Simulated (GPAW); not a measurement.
Runs of GPAW 26.7.0 on TaF3. It takes space group Pm-3m (No. 221, cubic). The conventional cell has a = 3.901 Å, b = 3.901 Å, c = 3.901 Å, α = 90.00°, β = 90.00°, γ = 90.00°. Around Ta (site symmetry m-3m) lie 6 F at 1.95 Å. Around F (site symmetry 4/mmm) lie 2 Ta at 1.95 Å. 

| level | potentials or basis | cell | target pressure | gap on the mesh (eV) | pressure (GPa) | relaxed volume (Å³/atom) |
| --- | --- | --- | --- | --- | --- | --- |
| PBEsol | PAW data sets generated in the run's folder for this functional, pw | relaxed to 10 GPa | 10 GPa | none | 10.0 | - |
| PBEsol | PAW data sets generated in the run's folder for this functional, pw | relaxed to 30 GPa | 30 GPa | none | 30.0 | - |
| PBEsol | PAW data sets generated in the run's folder for this functional, pw | relaxed to 5 GPa | 5 GPa | none | 5.1 | - |
| PBEsol | PAW data sets generated in the run's folder for this functional, pw | relaxed | - | none | 0.0 | 16.74 |
| PBEsol | PAW data sets generated in the run's folder for this functional, pw | relaxed to 2 GPa | 2 GPa | none | 2.1 | - |
| LDA | the program's PAW data sets (release 1.2.1) made for this functional, pw | relaxed | - | none | 0.1 | (a) |
| PBEsol | PAW data sets generated in the run's folder for this functional, pw | relaxed to 20 GPa | 20 GPa | none | 20.0 | - |

Alike in all rows: task relaxation of cell and atoms; no spin polarisation; k mesh 5 × 5 × 5; cutoff (eV) 800; smearing fermi-dirac 0.05 eV.

Estimate the missing entries.

(a) 16.09.

Caveats: the real-space grid changes only in steps as the cell moves.

A k mesh can miss the band edges, and the runs leave out spin-orbit coupling on Ta.

A gap of «none» marks a metal or a gap under the smearing width.

Runs at the PBE level aren't shown here.

Wall-clock times with 4 atoms in the input: LDA cell relaxation, 69 s; PBEsol cell relaxation (6 runs), 55 to 95 s each. They ran on one thread of Arm Neoverse V1. The times give a sense of scale, and aren't a controlled comparison. The hosts were shared with other jobs.
